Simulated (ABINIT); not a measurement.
# MgSe in ABINIT: the effect of functional

Crystal: MgSe.

```
Se Mg
1.0
     4.22147    0.00000    0.00000
    -2.11073    3.65590    0.00000
     0.00000    0.00000    6.81672
Se Mg
2 2
Direct
  0.33333 0.66667 0.37669
  0.66667 0.33333 0.87669
  0.33333 0.66667 0.99831
  0.66667 0.33333 0.49831
```

The cell comes from a database or a generator and needn't be the stable form of this composition.

Alike in all runs:

- Program: ABINIT 10.8.3 (patched build)
- Task: band structure
- k mesh: 7 × 7 × 4
- Occupations: fermi-dirac, width 0.05 eV
- Spin: no spin polarisation

| functional | potentials or basis | cutoff | gap on the mesh (eV) | pressure (GPa) | largest force (eV/Å) |
| --- | --- | --- | --- | --- | --- |
| LDA | JTH PAW LDA v2.0 | 517 eV | 2.40 | -1.9 | 0.02 |
| PBEsol | JTH PAW PBE v2.0 | 517 eV | 2.52 | -0.4 | 0.02 |
| r2SCAN | JTH PAW PBE v2.0 | 626 eV | ? | ? | ? |

Task: What does the run with functional r2SCAN give?

Result: gap on the mesh 3.36 eV; pressure 0.0 GPa; largest force 0.01 eV/Å.

Caveats: the PAW data sets were made with another functional, which shifts forces and pressure a little (some runs).

Wall-clock times with 4 atoms in the input: LDA band structure, 1.8 min; PBEsol band structure, 2.1 min; r2SCAN band structure, 8.2 min. They ran on one thread of Arm Neoverse V2. Launch command: `abinit run.abi > log 2>&1`. Each time covers all that its run computed. The hosts were shared with other jobs, which can slow a run.
